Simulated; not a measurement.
# Calculated Ge-73 NMR of the central transition for ZnCu2GeS4

Cell: a computed structure from the Materials Project (it need not be an observed phase) whose atoms were relaxed with PBE, the cell held.

```cif
data_ZnCu2GeS4
_symmetry_space_group_name_H-M 'Pmn2_1'
_symmetry_Int_Tables_number 31
_cell_length_a 7.4030
_cell_length_b 6.4698
_cell_length_c 6.1521
_cell_angle_alpha 90.000
_cell_angle_beta 90.000
_cell_angle_gamma 90.000
loop_
_atom_site_label
_atom_site_type_symbol
_atom_site_symmetry_multiplicity
_atom_site_Wyckoff_symbol
_atom_site_fract_x
_atom_site_fract_y
_atom_site_fract_z
Zn Zn 2 a 0.5000 0.1567 0.9990
Cu Cu 4 b 0.7483 0.3291 0.5070
Ge Ge 2 a 0.5000 0.8328 0.4995
S9 S 2 a 0.5000 0.8210 0.8671
S11 S 2 a 0.5000 0.1616 0.3792
S13 S 4 b 0.7547 0.3400 0.8751
```

One atom of each set is listed.

All values are calculated (DFT, PBE, plane waves and PAW, scalar-relativistic, 420 eV cutoff, Γ-centred 4×5×5 k-points, Fermi–Dirac smearing 0.02 eV), not measured.

Ge-73 has I = 9/2 and Q = -196.0 mb (Pyykkö 2018); at 11.7 T its Larmor frequency is ν₀ = 17.4 MHz. Only the quadrupole interaction is simulated: positions count from each site's isotropic chemical shift, and J coupling is left out, as are shift anisotropy and dipolar coupling, which fast spinning averages.

Simulated pattern of one Ge site (fast magic-angle spinning, Gaussian broadening 0.06 kHz):

| offset (kHz) | height |
| --- | --- |
| -2.944 | 0 |
| -2.826 | 3 |
| -2.708 | 5 |
| -2.590 | 5 |
| -2.472 | 5 |
| -2.354 | 5 |
| -2.236 | 6 |
| -2.118 | 6 |
| -2.000 | 6 |
| -1.882 | 9 |
| -1.764 | 74 |
| -1.646 | 57 |
| -1.528 | 43 |
| -1.410 | 38 |
| -1.292 | 36 |
| -1.174 | 36 |
| -1.056 | 36 |
| -0.938 | 38 |
| -0.820 | 41 |
| -0.702 | 46 |
| -0.584 | 59 |
| -0.466 | 100 |
| -0.348 | 32 |
| -0.230 | 0 |

Q: Which |C_Q| and η does the pattern imply?

A: The pattern spans 2.48 kHz before broadening and its centre of gravity is at -1.14 kHz, which fixes P_Q; the places of the horns and steps fix η. That gives P_Q = 3.78 MHz, |C_Q| = 3.78 MHz and η = 0.05. The sign of C_Q can't be read from the pattern.

With a gap of 0.5 eV on this mesh, small gradients can still move by 0.1 × 10²¹ V/m² or more as the k-mesh gets denser.

The run behind this (16 atoms in its input) took 3.4 min on one thread of Intel Xeon Platinum 8488C (Sapphire Rapids). The command was `dft run input.yaml --threads 1 --pin off --max-ram 3072MiB --backend cpu --events-out ev --progress --plain --runs-dir out`. The host was shared, so the time is rough. The program was a development build.
